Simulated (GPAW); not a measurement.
# Sn (I4_1/amd) in GPAW: notebook

Aim: see how the results for Sn move with the level of theory and the settings. Levels: mBEEF, PBE+D3(BJ), LDA. Tasks: relaxation of cell and atoms.

All numbers are computed with GPAW 26.7.0; they aren't measurements. Logs are shortened: lines on timing, memory, paths and dates and some standing lists are left out, and cuts for length are marked. The log counts tension as positive stress, the text compression.

**1. The crystal as given**

It takes space group I4_1/amd (No. 141, tetragonal). The conventional cell has a = 5.880 Å, b = 5.880 Å, c = 3.199 Å, α = 90.00°, β = 90.00°, γ = 90.00°. Sn (site symmetry -4m2) has 6 Sn at 3.05 to 3.20 Å as nearest neighbours.

**2. Relaxation of cell and atoms, mBEEF, target pressure -2 GPa, at which the enthalpy is minimised**

Contents of run.py:

```python
from ase.filters import FrechetCellFilter
from ase.io import read, write
from ase.optimize import FIRE
from ase.units import GPa
from gpaw import GPAW, PW

atoms = read('POSCAR')

calc = GPAW(mode=PW(600),
            xc='mBEEF',
            kpts={'size': (7, 7, 7), 'gamma': True},
            occupations={'name': 'fermi-dirac', 'width': 0.05},
            nbands=24,
            convergence={'density': 1e-06, 'energy': 1e-06, 'eigenstates': 1e-10},
            maxiter=150,
            txt='gpaw.txt')
atoms.calc = calc
opt = FIRE(FrechetCellFilter(atoms, scalar_pressure=-2 * GPa), trajectory='relax.traj', logfile='-')
done = opt.run(fmax=0.05, steps=100)
calc.write('gs.gpw')
write('result.traj', atoms)
print('Converged:', done)
print('Cell:', atoms.cell.cellpar().round(4))
print('Volume:', round(atoms.get_volume(), 4))
print(atoms.get_scaled_positions().round(5))
```

Contents of POSCAR:

```
Sn
1.0
   -2.9401404553      2.9401404553      1.5993019889
    2.9401404553     -2.9401404553      1.5993019889
    2.9401404553      2.9401404553     -1.5993019889
Sn
2
Direct
    0.0000000000      0.0000000000      0.0000000000
    0.7500000000      0.2500000000      0.5000000000
```

Potentials or basis: GPAW PAW data sets (gpaw-data 1.2.1), pw.

Command:

```sh
$ OMP_NUM_THREADS=1 python run.py
```

gpaw.txt:

```text
__  _  _
 | _ |_)|_||  |
 |__||  | ||/\| - 26.7.0

Input parameters:
  mode=PW(ecut=600.0),
  convergence={'density': 1e-06, 'energy': 1e-06, 'eigenstates': 1e-10},
  kpts=MonkhorstPack(size=(7, 7, 7), gamma=True),
  maxiter=150,
  nbands=24,
  occupations=Occupations(name='fermi-dirac', width=0.05),
  xc=XC(name='mBEEF')

Diagonalizing LCAO Hamiltonian
Converting LCAO to pw mode

         Sn

       Sn

Atoms  # Å, Bohr magnetons
|   | symbol |        x |        y |        z |    initial magnetic moments |
|---|--------|----------|----------|----------|-----------------------------|
| 0 |     Sn | 0.000000 | 0.000000 | 0.000000 | ( 0.0000,  0.0000,  0.0000) |
| 1 |     Sn | 0.000000 | 2.940140 | 0.799651 | ( 0.0000,  0.0000,  0.0000) |

Unit cell  # Å
| periodic |         x |         y |         z |  lengths |     angles |
|----------|-----------|-----------|-----------|----------|------------|
|      yes | -2.940140 |  2.940140 |  1.599302 | 4.454954 |  97.404686 |
|      yes |  2.940140 | -2.940140 |  1.599302 | 4.454954 |  97.404686 |
|      yes |  2.940140 |  2.940140 | -1.599302 | 4.454954 | 137.923144 |

Number of symmetries: 8
Symmetry operations  # r_c * U_cc + t_c -> r_c
|   | kind |            matrix            |
|---|------|------------------------------|
| 0 |  σ   |  1, 1, 1,  0, 0,-1,  0,-1, 0 |
| 1 |  E   |  1, 0, 0,  0, 1, 0,  0, 0, 1 |
| 2 |  C2  |  0, 1, 0,  1, 0, 0, -1,-1,-1 |
| 3 |  S4  |  0, 0, 1, -1,-1,-1,  0, 1, 0 |
| 4 |  σ   |  0, 0,-1,  1, 1, 1, -1, 0, 0 |
| 5 |  C2  |  0,-1, 0, -1, 0, 0,  0, 0,-1 |
| 6 |  C2  | -1, 0, 0,  0,-1, 0,  1, 1, 1 |
| 7 |  S4  | -1,-1,-1,  0, 0, 1,  1, 0, 0 |
[... 108 lines left out ...]
SCF iterations
|iter     | |      energy | eigst |  dens |
|---------|-|-------------|-------|-------|
|iter:   1| | -297.500991 | +0.04 |       |
|iter:   2| | -285.609241 | -0.28 | -1.57 |
|iter:   3| | -285.640759 | -2.39 | -1.66 |
|iter:   4| | -285.605012 | -2.24 | -1.71 |
|iter:   5| | -285.609095 | -3.32 | -2.20 |
|iter:   6| | -285.606995 | -4.48 | -2.40 |
|iter:   7| | -285.604177 | -4.80 | -2.51 |
|iter:   8| | -285.603426 | -5.56 | -2.66 |
|iter:   9| | -285.602355 | -5.22 | -2.73 |
|iter:  10| | -285.601840 | -5.26 | -2.93 |
|iter:  11| | -285.601728 | -5.67 | -3.28 |
|iter:  12| | -285.601716 | -6.36 | -3.77 |
|iter:  13| | -285.601716c| -8.04 | -5.04 |
|iter:  14| | -285.601716c| -9.35 | -5.46 |
|iter:  15| | -285.601716c|-10.33c| -5.88 |
|iter:  16| | -285.601716c|-10.94c| -6.72c|

Converged in 16 steps
Energy contributions relative to reference atoms: (reference = -336021.386614)

Energy contributions:
  Kinetic:          52.071874
  Coulomb:         -48.443330
  Zero:             -0.177109
  External:          0.000000
  Xc:             -289.048465
  Entropy:          -0.009374
  Spinorbit:         0.000000
  ----------------------------
  Free energy:    -285.606403
  Extrapolated:   -285.601716

dipole moment: (-16.310100, -3.394530, -5.359209)  # |e|*Ang
[... 26 lines left out ...]
No gap
No difference between direct/indirect transitions

Stress tensor  # eV/Ang^3
|         x |        y |         z |
|-----------|----------|-----------|
|  0.008431 | 0.000000 | -0.000000 |
|  0.000000 | 0.008431 |  0.000000 |
| -0.000000 | 0.000000 |  0.006538 |

Forces  # eV/Ang
|        x |       y |       z |
|----------|---------|---------|
|  0.00000 | 0.00000 | 0.00000 |  # Sn   0
| -0.00000 | 0.00000 | 0.00000 |  # Sn   1

Interpolating wave functions to new cell

         Sn

       Sn

Atoms  # Å, Bohr magnetons
|   | symbol |         x |         y |        z |    initial magnetic moments |
|---|--------|-----------|-----------|----------|-----------------------------|
| 0 |     Sn |  0.000000 | -0.000000 | 0.000000 | ( 0.0000,  0.0000,  0.0000) |
| 1 |     Sn | -0.000000 |  2.941788 | 0.800309 | ( 0.0000,  0.0000,  0.0000) |

Unit cell  # Å
| periodic |         x |         y |         z |  lengths |     angles |
|----------|-----------|-----------|-----------|----------|------------|
|      yes | -2.941788 |  2.941788 |  1.600617 | 4.457601 |  97.408082 |
|      yes |  2.941788 | -2.941788 |  1.600617 | 4.457601 |  97.408082 |
|      yes |  2.941788 |  2.941788 | -1.600617 | 4.457601 | 137.913095 |

Number of symmetries: 8
Symmetry operations  # r_c * U_cc + t_c -> r_c
|   | kind |            matrix            |
|---|------|------------------------------|
| 0 |  σ   |  1, 1, 1,  0, 0,-1,  0,-1, 0 |
| 1 |  E   |  1, 0, 0,  0, 1, 0,  0, 0, 1 |
| 2 |  C2  |  0, 1, 0,  1, 0, 0, -1,-1,-1 |
| 3 |  S4  |  0, 0, 1, -1,-1,-1,  0, 1, 0 |
| 4 |  σ   |  0, 0,-1,  1, 1, 1, -1, 0, 0 |
| 5 |  C2  |  0,-1, 0, -1, 0, 0,  0, 0,-1 |
| 6 |  C2  | -1, 0, 0,  0,-1, 0,  1, 1, 1 |
| 7 |  S4  | -1,-1,-1,  0, 0, 1,  1, 0, 0 |
[... 108 lines left out ...]
SCF iterations
|iter     | |      energy | eigst |  dens |
|---------|-|-------------|-------|-------|
|iter:   1| | -302.526648 | -0.41 |       |
[... 54 lines left out ...]
| -0.000000 | -0.000000 |  0.007172 |

Forces  # eV/Ang
|       x |       y |        z |
|---------|---------|----------|
| 0.00000 | 0.00000 | -0.00000 |  # Sn   0
| 0.00000 | 0.00000 |  0.00000 |  # Sn   1

Interpolating wave functions to new cell

         Sn

       Sn

Atoms  # Å, Bohr magnetons
|   | symbol |        x |         y |         z |    initial magnetic moments |
|---|--------|----------|-----------|-----------|-----------------------------|
| 0 |     Sn | 0.000000 | -0.000000 | -0.000000 | ( 0.0000,  0.0000,  0.0000) |
| 1 |     Sn | 0.000000 |  2.944861 |  0.801557 | ( 0.0000,  0.0000,  0.0000) |

Unit cell  # Å
| periodic |         x |         y |         z |  lengths |     angles |
|----------|-----------|-----------|-----------|----------|------------|
|      yes | -2.944861 |  2.944861 |  1.603114 | 4.462554 |  97.414767 |
|      yes |  2.944861 | -2.944861 |  1.603114 | 4.462554 |  97.414767 |
|      yes |  2.944861 |  2.944861 | -1.603114 | 4.462554 | 137.893318 |

Number of symmetries: 8
Symmetry operations  # r_c * U_cc + t_c -> r_c
|   | kind |            matrix            |
|---|------|------------------------------|
| 0 |  σ   |  1, 1, 1,  0, 0,-1,  0,-1, 0 |
| 1 |  E   |  1, 0, 0,  0, 1, 0,  0, 0, 1 |
| 2 |  C2  |  0, 1, 0,  1, 0, 0, -1,-1,-1 |
| 3 |  S4  |  0, 0, 1, -1,-1,-1,  0, 1, 0 |
| 4 |  σ   |  0, 0,-1,  1, 1, 1, -1, 0, 0 |
| 5 |  C2  |  0,-1, 0, -1, 0, 0,  0, 0,-1 |
| 6 |  C2  | -1, 0, 0,  0,-1, 0,  1, 1, 1 |
| 7 |  S4  | -1,-1,-1,  0, 0, 1,  1, 0, 0 |
[... 151 lines left out ...]
|          6 |       -15.747 |     2.000 |
|          7 |       -15.747 |     2.000 |
|          8 |       -15.673 |     2.000 |
|          9 |       -15.583 |     2.000 |
|         10 |        -4.862 |     2.000 |
|         11 |         2.654 |     2.000 |
[... 8 lines left out ...]
|         20 |        17.253 |     0.000 |
|         21 |        17.836 |     0.000 |
|        ... |               |           |
|         23 |        18.289 |     0.000 |

No gap
No difference between direct/indirect transitions

Stress tensor  # eV/Ang^3
|        x |         y |         z |
|----------|-----------|-----------|
| 0.010006 |  0.000000 |  0.000000 |
| 0.000000 |  0.010006 | -0.000000 |
| 0.000000 | -0.000000 |  0.008349 |

Forces  # eV/Ang
|        x |       y |        z |
|----------|---------|----------|
| -0.00000 | 0.00000 |  0.00000 |  # Sn   0
|  0.00000 | 0.00000 | -0.00000 |  # Sn   1

Interpolating wave functions to new cell

         Sn

       Sn

Atoms  # Å, Bohr magnetons
|   | symbol |         x |        y |         z |    initial magnetic moments |
|---|--------|-----------|----------|-----------|-----------------------------|
| 0 |     Sn |  0.000000 | 0.000000 | -0.000000 | ( 0.0000,  0.0000,  0.0000) |
| 1 |     Sn | -0.000000 | 2.948934 |  0.803276 | ( 0.0000,  0.0000,  0.0000) |

Unit cell  # Å
| periodic |         x |         y |         z |  lengths |     angles |
|----------|-----------|-----------|-----------|----------|------------|
|      yes | -2.948934 |  2.948934 |  1.606551 | 4.469164 |  97.424638 |
|      yes |  2.948934 | -2.948934 |  1.606551 | 4.469164 |  97.424638 |
|      yes |  2.948934 |  2.948934 | -1.606551 | 4.469164 | 137.864129 |

Number of symmetries: 8
Symmetry operations  # r_c * U_cc + t_c -> r_c
|   | kind |            matrix            |
|---|------|------------------------------|
| 0 |  σ   |  1, 1, 1,  0, 0,-1,  0,-1, 0 |
| 1 |  E   |  1, 0, 0,  0, 1, 0,  0, 0, 1 |
| 2 |  C2  |  0, 1, 0,  1, 0, 0, -1,-1,-1 |
| 3 |  S4  |  0, 0, 1, -1,-1,-1,  0, 1, 0 |
| 4 |  σ   |  0, 0,-1,  1, 1, 1, -1, 0, 0 |
| 5 |  C2  |  0,-1, 0, -1, 0, 0,  0, 0,-1 |
| 6 |  C2  | -1, 0, 0,  0,-1, 0,  1, 1, 1 |
| 7 |  S4  | -1,-1,-1,  0, 0, 1,  1, 0, 0 |
[... 170 lines left out ...]
No gap
No difference between direct/indirect transitions

Stress tensor  # eV/Ang^3
|         x |        y |         z |
|-----------|----------|-----------|
|  0.011348 | 0.000000 | -0.000000 |
|  0.000000 | 0.011348 |  0.000000 |
| -0.000000 | 0.000000 |  0.009895 |

Forces  # eV/Ang
|       x |       y |        z |
|---------|---------|----------|
| 0.00000 | 0.00000 | -0.00000 |  # Sn   0
| 0.00000 | 0.00000 | -0.00000 |  # Sn   1

Interpolating wave functions to new cell

         Sn

       Sn

Atoms  # Å, Bohr magnetons
|   | symbol |         x |        y |         z |    initial magnetic moments |
|---|--------|-----------|----------|-----------|-----------------------------|
| 0 |     Sn |  0.000000 | 0.000000 | -0.000000 | ( 0.0000,  0.0000,  0.0000) |
| 1 |     Sn | -0.000000 | 2.953392 |  0.805315 | ( 0.0000,  0.0000,  0.0000) |

Unit cell  # Å
| periodic |         x |         y |         z |  lengths |     angles |
|----------|-----------|-----------|-----------|----------|------------|
|      yes | -2.953392 |  2.953392 |  1.610630 | 4.476514 |  97.437975 |
|      yes |  2.953392 | -2.953392 |  1.610630 | 4.476514 |  97.437975 |
|      yes |  2.953392 |  2.953392 | -1.610630 | 4.476514 | 137.824720 |

Number of symmetries: 8
Symmetry operations  # r_c * U_cc + t_c -> r_c
|   | kind |            matrix            |
|---|------|------------------------------|
| 0 |  σ   |  1, 1, 1,  0, 0,-1,  0,-1, 0 |
| 1 |  E   |  1, 0, 0,  0, 1, 0,  0, 0, 1 |
| 2 |  C2  |  0, 1, 0,  1, 0, 0, -1,-1,-1 |
| 3 |  S4  |  0, 0, 1, -1,-1,-1,  0, 1, 0 |
| 4 |  σ   |  0, 0,-1,  1, 1, 1, -1, 0, 0 |
| 5 |  C2  |  0,-1, 0, -1, 0, 0,  0, 0,-1 |
| 6 |  C2  | -1, 0, 0,  0,-1, 0,  1, 1, 1 |
| 7 |  S4  | -1,-1,-1,  0, 0, 1,  1, 0, 0 |
[... 170 lines left out ...]
No gap
No difference between direct/indirect transitions

Stress tensor  # eV/Ang^3
|         x |        y |         z |
|-----------|----------|-----------|
|  0.012821 | 0.000000 | -0.000000 |
|  0.000000 | 0.012821 |  0.000000 |
| -0.000000 | 0.000000 |  0.011623 |

Forces  # eV/Ang
|        x |        y |       z |
|----------|----------|---------|
|  0.00000 |  0.00000 | 0.00000 |  # Sn   0
| -0.00000 | -0.00000 | 0.00000 |  # Sn   1

# Writing to gs.gpw (mode='')
```

Wall time 21 min (1 thread of Arm Neoverse V1, shared host); peak memory 0.6 GiB.

Results:

```yaml
Free_energy: -285.5976 eV
Relaxed_volume: 28.10 Å³/atom
Relaxed_cell: a = 4.477 Å, b = 4.477 Å, c = 4.477 Å, α = 97.44°, β = 97.44°, γ = 137.82°
Space_group_after_relaxing_to_0.05_Å: I4_1/amd (No. 141)
Energy_change_on_relaxing_the_enthalpy_is_what_falls: +4.5 meV/atom
Ionic_steps: 5
Pressure_after_relaxing: -2.0 GPa
Band_gap_on_the_k_mesh: none (metal or under the smearing width)
```

Stress tensor (GPa, compression positive):
```
-2.05  0.00  0.00
 0.00 -2.05  0.00
 0.00  0.00 -1.86
```

Step by step:
| step | energy change (eV) | largest force (eV/Å) | pressure (GPa) | volume (Å³) |
| --- | --- | --- | --- | --- |
| 1 | 0.0000 | 0.0000 | -1.25 | 55.30 |
| 2 | 0.0008 | 0.0000 | -1.34 | 55.41 |
| 3 | 0.0026 | 0.0000 | -1.51 | 55.61 |
| 4 | 0.0053 | 0.0000 | -1.74 | 55.88 |
| 5 | 0.0089 | 0.0000 | -1.99 | 56.20 |

Final structure:
```yaml
crystal:
  lattice:
    - [-2.95339, 2.95339, 1.61063]
    - [2.95339, -2.95339, 1.61063]
    - [2.95339, 2.95339, -1.61063]
  atoms:
    - { symbol: Sn, position: [0.00000, 0.00000, 0.00000] }
    - { symbol: Sn, position: [0.75000, 0.25000, 0.50000] }
```

Caveat: the real-space grid changes only in steps as the cell moves; the PAW data sets were made with another functional, which shifts forces and pressure a little.

**3. Relaxation of cell and atoms, PBE+D3(BJ)**

Contents of run.py:

```python
from ase.calculators.mixing import SumCalculator
from ase.filters import FrechetCellFilter
from ase.io import read, write
from ase.optimize import BFGS
from dftd3.ase import DFTD3
from gpaw import GPAW, PW

atoms = read('Sn.cif')

calc = GPAW(mode=PW(600),
            xc='PBE',
            kpts={'size': (7, 7, 7), 'gamma': True},
            occupations={'name': 'fermi-dirac', 'width': 0.05},
            nbands=24,
            convergence={'density': 1e-05, 'energy': 1e-05},
            maxiter=150,
            txt='gpaw.txt')
atoms.calc = SumCalculator([calc, DFTD3(method='pbe', damping='d3bj')])
opt = BFGS(FrechetCellFilter(atoms), trajectory='relax.traj', logfile='-')
done = opt.run(fmax=0.02, steps=60)
calc.write('gs.gpw')
write('result.traj', atoms)
print('Converged:', done)
print('Cell:', atoms.cell.cellpar().round(4))
print('Volume:', round(atoms.get_volume(), 4))
print(atoms.get_scaled_positions().round(5))
```

Contents of Sn.cif:

```cif
data_Sn
_cell_length_a 4.45495439
_cell_length_b 4.45495439
_cell_length_c 4.45495439
_cell_angle_alpha 97.40468633
_cell_angle_beta 97.40468633
_cell_angle_gamma 137.92314353
_space_group_name_H-M_alt 'P1'
_space_group_name_Hall 'P 1'
_space_group_IT_number 1
loop_
_space_group_symop_operation_xyz
'x,y,z'
loop_
_atom_site_label
_atom_site_type_symbol
_atom_site_symmetry_multiplicity
_atom_site_Wyckoff_symbol
_atom_site_fract_x
_atom_site_fract_y
_atom_site_fract_z
_atom_site_occupancy
Sn1 Sn 1 a 0.0000000000 0.0000000000 0.0000000000 1
Sn2 Sn 1 a 0.7500000000 0.2500000000 0.5000000000 1
```

Potentials or basis: GPAW PAW data sets (gpaw-data 1.2.1), pw.

Command:

```sh
$ OMP_NUM_THREADS=1 python run.py
```

It took 2.7 min on 1 thread of Arm Neoverse V1, shared host; peak memory 0.23 GiB.

The run converged. Its results:

| Property | Result |
| --- | --- |
| Free energy | -8.8323 eV |
| Relaxed volume | 27.01 Å³/atom |
| Relaxed cell | a = 4.411 Å, b = 4.411 Å, c = 4.411 Å, α = 97.54°, β = 97.54°, γ = 137.53° |
| Space group after relaxing (to 0.05 Å) | I4_1/amd (No. 141) |
| Energy gained by relaxing | 3.0 meV/atom |
| Ionic steps | 6 |
| Pressure after relaxing | -0.1 GPa |
| Band gap on the k mesh | none (metal or under the smearing width) |
| Dispersion energy per atom | -0.391 eV |

Step by step:
```
step  energy change (eV)  largest force (eV/Å)  pressure (GPa)  volume (Å³)
   1              0.0000                0.0000           -1.26        55.30
   2             -0.0019                0.0000           -1.03        55.04
   3             -0.0057                0.0000            0.08        53.88
   4             -0.0058                0.0000            0.04        53.92
   5             -0.0059                0.0000           -0.06        54.03
   6             -0.0060                0.0000           -0.06        54.03
```

Final structure:
```
CELL_PARAMETERS angstrom
4.41139 0.01514 0.00000
-3.26419 2.96743 0.00000
-0.57360 -1.49128 4.11189
ATOMIC_POSITIONS crystal
Sn 0.00000 0.00000 0.00000
Sn 0.75000 0.25000 0.50000
```

Levels at points of the mesh, in eV from the Fermi level:
| k point | band 10 | band 11 | band 12 | band 13 | band 14 | band 15 | band 16 | band 17 | band 18 | band 19 |
| --- | --- | --- | --- | --- | --- | --- | --- | --- | --- | --- |
| (0.00, 0.00, 0.00) | -21.11 | -11.10 | -3.46 | -1.92 | -1.92 | 3.05 | 6.36 | 6.36 | 6.78 | 6.88 |

Caveat: the real-space grid changes only in steps as the cell moves; pairwise dispersion overbinds metals, which lowers pressure and volume.

**4. Relaxation of cell and atoms, LDA**

Contents of run.py:

```python
from ase.filters import FrechetCellFilter
from ase.io import read, write
from ase.optimize import BFGS
from gpaw import GPAW, PW

atoms = read('Sn.cif')

calc = GPAW(mode=PW(600),
            xc='LDA',
            kpts={'size': (7, 7, 7), 'gamma': True},
            occupations={'name': 'fermi-dirac', 'width': 0.05},
            nbands=24,
            convergence={'density': 1e-06, 'energy': 1e-06, 'eigenstates': 1e-10},
            maxiter=150,
            txt='gpaw.txt')
atoms.calc = calc
opt = BFGS(FrechetCellFilter(atoms), trajectory='relax.traj', logfile='-')
done = opt.run(fmax=0.02, steps=40)
calc.write('gs.gpw')
write('result.traj', atoms)
print('Converged:', done)
print('Cell:', atoms.cell.cellpar().round(4))
print('Volume:', round(atoms.get_volume(), 4))
print(atoms.get_scaled_positions().round(5))
```

Sn.cif is that of step 3.

Potentials or basis: the program's PAW data sets (release 1.2.1) made for this functional, pw.

Command:

```sh
$ OMP_NUM_THREADS=1 python run.py
```

It took 3.1 min on 1 thread of Arm Neoverse V1, shared host; peak memory 0.22 GiB.

The run converged. Its results:

| Item | Value |
| --- | --- |
| Free energy | -9.4861 eV |
| Relaxed volume | 25.96 Å³/atom |
| Relaxed cell | a = 4.351 Å, b = 4.351 Å, c = 4.351 Å, α = 97.57°, β = 97.57°, γ = 137.43° |
| Space group after relaxing (to 0.05 Å) | I4_1/amd (No. 141) |
| Energy gained by relaxing | 18.7 meV/atom |
| Ionic steps | 6 |
| Pressure after relaxing | 0.0 GPa |
| Band gap on the k mesh | none (metal or under the smearing width) |

The path:
| step | energy change (eV) | largest force (eV/Å) | pressure (GPa) | volume (Å³) |
| --- | --- | --- | --- | --- |
| 1 | 0.0000 | 0.0000 | -3.27 | 55.30 |
| 2 | -0.0124 | 0.0000 | -2.72 | 54.64 |
| 3 | -0.0367 | 0.0000 | 0.30 | 51.66 |
| 4 | -0.0369 | 0.0000 | 0.00 | 51.92 |
| 5 | -0.0370 | 0.0000 | 0.00 | 51.92 |
| 6 | -0.0374 | 0.0000 | 0.00 | 51.93 |

Final structure:
```cif
data_structure
_symmetry_space_group_name_H-M 'P 1'
_symmetry_Int_Tables_number 1
_cell_length_a 4.3513
_cell_length_b 4.3513
_cell_length_c 4.3513
_cell_angle_alpha 97.571
_cell_angle_beta 97.571
_cell_angle_gamma 137.434
_cell_volume 51.93
loop_
_atom_site_label
_atom_site_type_symbol
_atom_site_fract_x
_atom_site_fract_y
_atom_site_fract_z
_atom_site_occupancy
Sn1 Sn 0.00000 0.00000 0.00000 1
Sn2 Sn 0.75000 0.25000 0.50000 1
```

Levels at points of the mesh, in eV from the Fermi level:
```tsv
k point	band 12	band 13	band 14	band 15	band 16	band 17
(0.00, 0.00, 0.00)	-3.45	-2.00	-2.00	3.12	6.52	6.52
```

Caveat: the real-space grid changes only in steps as the cell moves.

**5. Summary**

| level | potentials or basis | cell | optimizer | fmax | max steps | target pressure | gap on the mesh (eV) | pressure (GPa) | relaxed volume (Å³/atom) |
| --- | --- | --- | --- | --- | --- | --- | --- | --- | --- |
| mBEEF | GPAW PAW data sets (gpaw-data 1.2.1), pw | relaxed to -2 GPa | FIRE | 0.05 eV/Å | 100 | -2 GPa | none | -2.0 | - |
| PBE+D3(BJ) | GPAW PAW data sets (gpaw-data 1.2.1), pw | relaxed | BFGS | 0.02 eV/Å | 60 | - | none | -0.1 | 27.01 |
| LDA | the program's PAW data sets (release 1.2.1) made for this functional, pw | relaxed | BFGS | 0.02 eV/Å | 40 | - | none | 0.0 | 25.96 |

Alike in all rows: task relaxation of cell and atoms; no spin polarisation; k mesh 7 × 7 × 7; cutoff (eV) 600; smearing fermi-dirac 0.05 eV.

Caveats: the real-space grid changes only in steps as the cell moves; the PAW data sets were made with another functional, which shifts forces and pressure a little (some runs); pairwise dispersion overbinds metals, which lowers pressure and volume (some runs).

Absolute energies hang on the potentials; compare differences alone.
